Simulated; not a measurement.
**NbRu under changes of volume**

One of the cells (16.139 Å³/atom); the others are scaled copies at fixed shape and fractional positions:

```
Ru Nb
1.0
     3.18400    0.00000    0.00000
     0.00000    3.18400    0.00000
     0.00000    0.00000    3.18400
Ru Nb
1 1
Direct
  0.50000 0.50000 0.50000
  0.00000 0.00000 0.00000
```

| Quantity | Value |
| --- | --- |
| Program | unnamed code |
| Functional | r2SCAN |
| Potentials or basis | built-in PAW |
| Cutoff | 500 eV (not typed: the program's choice for these potentials) |
| k mesh | 8 × 8 × 8 |
| Occupations | fermi-dirac, width 0.05 eV |
| Spin | no spin polarisation |

```tsv
volume (Å³/atom)	energy over the lowest point (meV/atom)	pressure (GPa)
15.171	19.12	10.5
15.494	?	?
15.817	0.00	-0.5
16.139	6.00	-5.2
16.462	21.03	-9.5
16.785	44.14	-13.3
17.108	74.54	-16.7
```

Task: What does the run at 15.494 Å³/atom give?

Result: Energy over the lowest point 3.99 meV/atom; pressure 4.7 GPa.

Worked out: A Birch-Murnaghan fit of order 3 (a polynomial in V^(-2/3)) to the other rows has its minimum at 15.78 Å³/atom with B0 = V·E''(V) = 246 GPa and B' = 4.2. It gives 3.98 meV/atom at 15.494 Å³/atom, against the run's 3.99, and -dE/dV = 4.6 GPa, against 4.7.

Energies are extrapolated to zero smearing.

Caveats: the PAW data sets come from PBE, with cores solved anew for the run's functional, which leaves a small shift of forces and pressure.

Run times: 7 timed runs behind this (r2SCAN single point; inputs of 2 atoms) needed 2.8 to 3.6 s of wall time each (median 3 s), on 2 threads of Arm Neoverse N1. Launch command: `dft run input.yaml --threads 2 --pin off --max-ram 5632MiB --backend cpu --events-out ev --progress --plain --runs-dir out`. The hosts were shared, so the times are rough. The program was a development build.
